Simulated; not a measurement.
**TaO2F: balancing the decomposition**

These are results of an electronic-structure code, DFT PBE, scalar-relativistic, plane waves, PAW, not measurements. All cells share a 420 eV cutoff and Γ-centred k meshes spaced at most about 0.3 Å⁻¹ (2π included). No spin polarisation.

The zero of energy is the elements' standard structures at the same level (F₂, O₂ as molecules); no fitted shifts are applied.

Temperature and zero-point effects are left out. No dispersion correction is applied, so the spacing and binding between layers, chains or molecules are poorly described (TaF5 C2/m). These runs have no spin–orbit coupling, which can matter for Ta.

A trial structure of TaO2F (reached from: ErFeC2 type (Amm2), changed on relaxing; relaxed: space group P4/mmm (No. 123), a = 3.883 Å, c = 4.108 Å) has a formation energy of -2.891 eV/atom. At its composition the lowest mixture among the elements and 11 reference phases computed alike (known compounds that weren't computed, and may change it: Ta2O, Ta3O8) consists of these:

```json
{"phase": "TaF5 (C2/m)", "source": "Materials Project", "ΔE_f (eV/atom)": "-3.235"}
{"phase": "Ta3O7F (Cmmm)", "source": "Materials Project", "ΔE_f (eV/atom)": "-2.892"}
```

Task: Write the balanced decomposition and find its energy per atom, per formula unit and per mole of formula units.

Result: Balancing Ta, O and F gives 7 TaO2F → TaF5 + 2 Ta3O7F. The left side holds 28 atoms, and the products take 6/28 (TaF5) and 22/28 (Ta3O7F) of them. The mixture therefore lies at 6/28 × (-3.235) + 22/28 × (-2.892) = -2.966 eV/atom. The reaction energy is -2.966 − (-2.891) = -0.075 eV/atom. Times 4 atoms that is -0.300 eV per TaO2F, and times 96.485 it is -29 kJ per mole of TaO2F. Decomposition is downhill, so the trial structure is unstable against this mixture.
